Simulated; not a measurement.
## AlAs: energy along a strain

AlAs, P6_3mc, a = 4.002 Å, c = 6.578 Å (as given, not relaxed at this level: 0.1 GPa, forces to 0.01 eV/Å). This isn't the usual stable structure of the compound. The program: PBEsol, PAW, 420 eV, Γ-centred 12×12×4 mesh on 4 atoms, Gaussian smearing 0.05 eV; no spin polarisation. Cell vectors (Å): 4.002 0.000 0.000; -2.001 3.466 0.000; 0.000 0.000 6.578. The cell is strained by x per cent times the pattern (0 0 0 0 1 0) in the order xx yy zz yz xz xy (engineering shears), with fractional coordinates held. y is the free energy over the start, V0 = 22.813 Å³/atom. Symmetry makes y even in x.

| x (%) | y (meV/atom) |
| --- | --- |
| -2.00 | ? |
| -1.00 | 0.30 |
| 0.00 | 0.00 |
| 0.25 | 0.02 |
| 0.50 | 0.07 |
| 0.75 | 0.17 |
| 1.25 | 0.46 |
| 1.50 | 0.66 |
| 1.75 | 0.90 |

Question: Fit y = c2 x² + c4 x⁴ to the other rows, get the stiffness along the pattern, and predict the missing energy.

Answer: Least squares on the rows shown. y = 0.2977 x² − 0.001405 x⁴. The clamped-ion stiffness p·C·p = 2 × 2.977 eV × 160.2 / 22.813 Å³ = 42 GPa, which is C55 in these axes. At x = -2.00 the fit asked for gives 1.17 meV/atom. The run gave 1.18 meV/atom, so the fit is 0.01 meV/atom too low, a small miss on the scale of the series.

Cost: 9 runs of about 2.9 core-minutes in all, on Intel Xeon Platinum 8375C (Ice Lake) (shared hosts).